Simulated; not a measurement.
BaO under changes of volume

One of the cells (20.797 Å³/atom); the others are scaled copies at fixed shape and fractional positions:

```
Ba O
1.0
     0.00000    2.75000    2.75000
     2.75000    0.00000    2.75000
     2.75000    2.75000    0.00000
Ba O
1 1
Direct
  0.00000 0.00000 0.00000
  0.50000 0.50000 0.50000
```

| Item | Value |
| --- | --- |
| Program | unnamed code |
| Functional | PBEsol |
| Potentials or basis | all-electron LAPW, scalar-relativistic |
| Cutoff | 215 eV (chosen from the basis error) |
| Basis error allowed | 0.0005 eV/atom |
| k mesh | 8 × 8 × 8 |
| Occupations | fermi-dirac, width 0.05 eV |
| Spin | no spin polarisation |

```tsv
volume (Å³/atom)	energy over the lowest point (meV/atom)	pressure (GPa)	gap on the mesh (eV)
19.549	16.64	5.0	1.60
19.965	6.32	3.0	1.70
20.381	0.95	1.2	1.78
20.797	0.00	-0.4	1.86
21.213	2.98	-1.8	1.93
21.629	9.48	-3.1	2.00
22.045	?	?	?
```

What does the run at 22.045 Å³/atom give?

Energy over the lowest point 19.12 meV/atom; pressure -4.3 GPa; gap on the mesh 2.06 eV.

Worked out: A Birch-Murnaghan fit of order 3 (a polynomial in V^(-2/3)) to the other rows has its minimum at 20.68 Å³/atom with B0 = V·E''(V) = 78 GPa and B' = 4.7. It gives 19.11 meV/atom at 22.045 Å³/atom, against the run's 19.12, and -dE/dV = -4.3 GPa, against -4.3. A parabola through the other rows of the gap, of slope 3.03 eV per unit of ln V (its deformation potential) there, extrapolates to 2.06 eV, against the run's 2.06.

Energies are extrapolated to zero smearing.

Caveats: spin-orbit coupling is left out, which moves the levels of the heavy elements.

A mesh can miss the band edges.

Timing: 7 timed runs behind this (PBEsol single point; inputs of 2 atoms) took 6.4 to 7.2 s of wall time each (median 6.6 s), on one thread of Arm Neoverse V2. Launch command: `dft run input.yaml --threads 1 --pin off --max-ram 3072MiB --backend cpu --events-out ev --progress --plain --runs-dir out`. The hosts were shared, so the times are rough. The program was a development build.
